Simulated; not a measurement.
# Does relaxation matter for the field gradients of K₂PaF₇?

Start: a COD entry, taken as it stands.

Space group C2/c (No. 15); a = 13.7600, b = 6.7420, c = 8.1450 Å, β = 125.17°.

| site | Wyckoff | site symmetry | x | y | z |
| --- | --- | --- | --- | --- | --- |
| K | 8f | 1 | 0.3268 | 0.0076 | 0.2604 |
| Pa | 4e | 2 | 0.5000 | 0.5231 | 0.2500 |
| F7 | 4e | 2 | 0.5000 | 0.8485 | 0.2500 |
| F9 | 8f | 1 | 0.5744 | 0.6339 | 0.5697 |
| F13 | 8f | 1 | 0.3898 | 0.2785 | 0.0716 |
| F17 | 8f | 1 | 0.8236 | 0.1180 | 0.1478 |

One atom of each set is listed; the run and its k-mesh use a cell of 20 atoms with edges of 7.66, 7.66, 8.14 Å.

All values are calculated (DFT, PBE, plane waves and PAW, scalar-relativistic, 420 eV cutoff, Γ-centred 4×4×3 k-points, Fermi–Dirac smearing 0.02 eV), not measured.

The largest force at the start is 0.66 eV/Å. Relaxing the ions at fixed cell moves them by 0.047 Å at most (atom 9, F) and 0.035 Å rms.

```json
{"site": "K", "moved (Å)": "0.036", "first shell before": "9 F at 2.66–3.03 Å; also 1 F at 3.40 Å", "first shell after": "9 F at 2.64–3.00 Å; also 1 F at 3.43 Å", "V_zz before (10²¹ V/m²)": "-1.42", "η before": "0.99"}
{"site": "Pa", "moved (Å)": "0.009", "first shell before": "9 F at 2.14–2.46 Å", "first shell after": "9 F at 2.17–2.51 Å", "V_zz before (10²¹ V/m²)": "50.6", "η before": "0.06"}
{"site": "F7", "moved (Å)": "0.025", "first shell before": "1 Pa at 2.19 Å; also 2 K at 2.66 Å", "first shell after": "1 Pa at 2.21 Å, 2 K at 2.64 Å", "V_zz before (10²¹ V/m²)": "3.86", "η before": "0.41"}
{"site": "F9", "moved (Å)": "0.047", "first shell before": "2 Pa at 2.31–2.46 Å, 1 K at 2.73 Å; also 1 K at 3.03 Å", "first shell after": "1 Pa at 2.28 Å; also 1 Pa at 2.51 Å, 1 K at 2.73 Å", "V_zz before (10²¹ V/m²)": "4.53", "η before": "0.82"}
{"site": "F13", "moved (Å)": "0.041", "first shell before": "1 Pa at 2.14 Å", "first shell after": "1 Pa at 2.19 Å", "V_zz before (10²¹ V/m²)": "3.38", "η before": "0.44"}
{"site": "F17", "moved (Å)": "0.022", "first shell before": "1 Pa at 2.16 Å; also 1 K at 2.68 Å", "first shell after": "1 Pa at 2.17 Å; also 1 K at 2.68 Å", "V_zz before (10²¹ V/m²)": "3.57", "η before": "0.80"}
```

Question: How do the gradients change?

Answer: 

| site | V_zz after | η after | change of V_zz |
| --- | --- | --- | --- |
| K | -1.34 | 0.89 | +0.08 |
| Pa | 49.6 | 0.33 | -0.96 |
| F7 | 4.18 | 0.35 | +0.32 |
| F9 | 4.35 | 0.93 | -0.18 |
| F13 | 3.69 | 0.41 | +0.31 |
| F17 | 3.85 | 0.68 | +0.28 |

The largest change of V_zz is on Pa, from 50.6 to 49.6. In per cent, |V_zz| changes by -6 on K, -2 on Pa, -4 to +9 on F (all sites that start above 0.5). Where |V_zz| stays above 0.1, η moves most on Pa, from 0.06 to 0.33.

Spin–orbit coupling is left out, which shifts gradients on Pa by tens of per cent.

Run times: of two timed runs behind this (inputs of 20 atoms), the shorter took 25 s of wall time and the longer 90 s, on one thread of Intel Xeon 6975P-C (Granite Rapids). Launch command: `dft run input.yaml --threads 1 --pin off --max-ram 3072MiB --backend cpu --events-out ev --progress --plain --runs-dir out`. The hosts were shared, and the program was a development build.
